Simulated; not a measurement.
**SrB6: the effect of target pressure**

SrB6:

```xyz
7
Lattice="4.1900 0.0000 0.0000 0.0000 4.1900 0.0000 0.0000 0.0000 4.1900" Properties=species:S:1:pos:R:3 pbc="T T T"
Sr    0.0000    0.0000    0.0000
B     2.0950    3.3227    2.0950
B     2.0950    0.8673    2.0950
B     3.3227    2.0950    2.0950
B     0.8673    2.0950    2.0950
B     2.0950    2.0950    3.3227
B     2.0950    2.0950    0.8673
```

Alike in all runs:

```yaml
Program: an electronic-structure code
Task: relaxation of cell and atoms
Functional: PBEsol
Potentials_or_basis: built-in PAW
Cutoff: "420 eV (not typed: the program's choice for these potentials)"
k_mesh: 6 × 6 × 6
Occupations: fermi-dirac, width 0.05 eV
Spin: no spin polarisation
```

Each run relaxes the cell or the atoms first.

Q: One run gave: relaxed volume 10.24 Å³/atom; gap on the mesh 0.11 eV. Which target pressure did it use?
A. 2 GPa
B. 5 GPa
C. 30 GPa
D. 10 GPa
E. 0 GPa

A: A.

```tsv
target pressure	relaxed volume (Å³/atom)	gap on the mesh (eV)
0 GPa	10.38	0.10
2 GPa	10.24	0.11
5 GPa	10.06	0.11
10 GPa	9.78	0.11
20 GPa	9.31	0.09
30 GPa	8.92	0.01
```

Caveats: the plane-wave basis is chosen anew once the cell has moved, so the energies of steps on either side of that aren't comparable; the PAW data sets come from PBE, with cores solved anew for the run's functional, which leaves a small shift of forces and pressure; the volume moved by over 15 % (some runs).

A k mesh can miss the band edges.

Cost: 6 timed runs behind this (PBEsol cell relaxation; inputs of 7 atoms) took 1.9 to 2.9 s of wall time each (median 2.8 s), on 4 threads of Intel Xeon 6975P-C (Granite Rapids). Launch command: `dft run input.yaml --threads 4 --pin off --max-ram 11264MiB --backend cpu --events-out ev --progress --plain --runs-dir out`. The hosts were shared, so the times are rough. The program was a development build.
